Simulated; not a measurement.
Crystal: SnSeS.

```
Sn Se S
1.0
     3.76020    0.00000    0.00000
    -1.88010    3.25643    0.00000
     0.00000    0.00000    6.36403
Sn Se S
1 1 1
Direct
  0.33333 0.66667 0.00765
  0.00000 0.00000 0.75771
  0.66667 0.33333 0.23464
```

The cell comes from a database or a generator and needn't be the stable form of this composition.

Base run:

- Program: an electronic-structure code
- Functional: r2SCAN
- Potentials or basis: all-electron LAPW, scalar-relativistic
- Cutoff: 236 eV
- Density cutoff: 945 eV
- Basis error allowed: 0.002 eV/atom
- k mesh: 8 × 8 × 4
- Occupations: fermi-dirac, width 0.05 eV
- Spin: no spin polarisation

Its results: band gap on the k mesh 1.29 eV, indirect (least direct gap 1.75 eV); pressure -0.1 GPa; largest force 0.017 eV/Å.

Problem. The run is repeated on the same cell with these changes: functional from r2SCAN to PBEsol. What comes out?

Solution. Band gap on the k mesh 0.93 eV, indirect (least direct gap 1.32 eV); pressure -0.7 GPa; largest force 0.049 eV/Å.

r2SCAN gives the wider gap, since meta-GGAs in the generalised Kohn-Sham scheme recover part of the derivative discontinuity.

Caveats: spin-orbit coupling is left out, which moves the levels of the heavy elements; this functional lacks dispersion, which binds the layers, so the pressure and a relaxed spacing across them are unreliable (some runs).

Not every run made on this cell is shown here.

Wall times with 3 atoms in the input: PBEsol band structure, 25 s; r2SCAN band structure, 30 s. They ran on 2 threads of Arm Neoverse V1. Launch command: `dft run input.yaml --threads 2 --pin off --max-ram 6144MiB --backend cpu --events-out ev --progress --plain --runs-dir out`. Each time covers all that its run computed. The hosts were shared with other jobs. The program was a development build.
